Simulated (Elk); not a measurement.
## V: Kohn–Sham core eigenvalues

```yaml
crystal:
  lattice:
    - [-1.49120, 1.49120, 1.49120]
    - [1.49120, -1.49120, 1.49120]
    - [1.49120, 1.49120, -1.49120]
  atoms:
    - { symbol: V, position: [0.00000, 0.00000, 0.00000] }
```

The cell is the one relaxed in the Materials Project (mp-146), not relaxed further here; entries there can be hypothetical.

Spin polarisation is left out, and whether a magnetic state lies lower isn't shown here.

Level of theory: DFT, PBE, all-electron APW+lo, Dirac cores, scalar-relativistic bands (Elk 11.2.3 with local patches).

Settings: a Γ-centred 13×13×13 k mesh, Fermi–Dirac smearing of 0.0544 eV, R·Kmax = 8 on the mean sphere radius, lmax = 10, no spin polarisation; no run of a second program bears this one out, and levels, gaps and moments can depend on Elk's basis and start.

Levels are Kohn–Sham eigenvalues in eV below the Fermi level. Cores are solved by the Dirac equation on point nuclei, without Breit or QED terms; the bands are scalar-relativistic. These are initial-state values: measured binding energies are usually larger (except deep s levels of the heaviest atoms), while splittings and shifts carry over better.

V (sphere radius 2.24 bohr, 21.34 e inside): 1s 5357.1, 2s 596.00, 2p1/2 501.25, 2p3/2 494.15

Task: What are the spin–orbit splittings of the core shells of V?

Result: 2p 7.1 eV.

Shifts from these values (positive: deeper below the Fermi level) under changes of the run:

```tsv
change	V 1s (eV)	V 2p3/2 (eV)
volume scaled by 1.04	+0.12	+0.11
volume scaled by 0.98	-0.06	-0.06
volume scaled by 0.96	-0.13	-0.12
functional PBEsol	?	?
```

Task: What belongs in the row "functional PBEsol", column "V 2p3/2 (eV)"?

Result: -0.38.

Task: Give the missing entry: row "functional PBEsol", column "V 1s (eV)".

Result: -6.30.

Time and hardware: 5 timed runs behind this took 7.5 to 15 s of wall time each (median 15 s), on one thread (processor not recorded). Launch command of the longest: `OMP_NUM_THREADS=1 elk`.
